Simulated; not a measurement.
# HgS: phonons with LDA

Crystal: HgS.

```xyz
2
Lattice="0.0000 2.9259 2.9259 2.9259 0.0000 2.9259 2.9259 2.9259 0.0000" Properties=species:S:1:pos:R:3 pbc="T T T"
Hg    0.0000    0.0000    0.0000
S     4.3888    4.3888    4.3888
```

Measurements of this composition are mostly on another form, of space group No. 152.

```
Program             : unnamed code
Task                : phonons
Functional          : LDA
Potentials or basis : all-electron LAPW, scalar-relativistic
Cutoff              : 268 eV (chosen from the basis error)
Basis error allowed : 0.001 eV/atom
k mesh              : 6 × 6 × 6
Occupations         : fermi-dirac, width 0.05 eV
Spin                : no spin polarisation
```

The band gap on the k mesh is none (metal or under the smearing width) and the highest phonon frequency at Γ is 173 cm⁻¹.

Levels at points of the mesh, in eV from the Fermi level:
```tsv
k point	band 27	band 28	band 29	band 30	band 31	band 32
(0.00, 0.00, 0.00)	-0.71	-0.04	-0.04	-0.04	5.80	5.80
(0.00, 0.00, -0.50)	-5.66	-1.03	-1.03	1.38	6.55	6.55
(0.00, -0.50, -0.50)	-4.99	-2.41	-2.41	3.05	3.16	8.18
```

Phonon frequencies in cm⁻¹ (negative: imaginary):
```tsv
q point	frequencies
(0.000, 0.000, 0.000)	0 0 0 173 173 173
```

Wall time 53 s on 1 thread of Arm Neoverse V2, on a shared host, peak memory 0.35 GiB.

Caveat: the k mesh is thin for a metal, which can move the energy by tens of meV per atom; a metal's response needs a denser mesh. The run has no spin-orbit coupling, so splittings on Hg are missing.
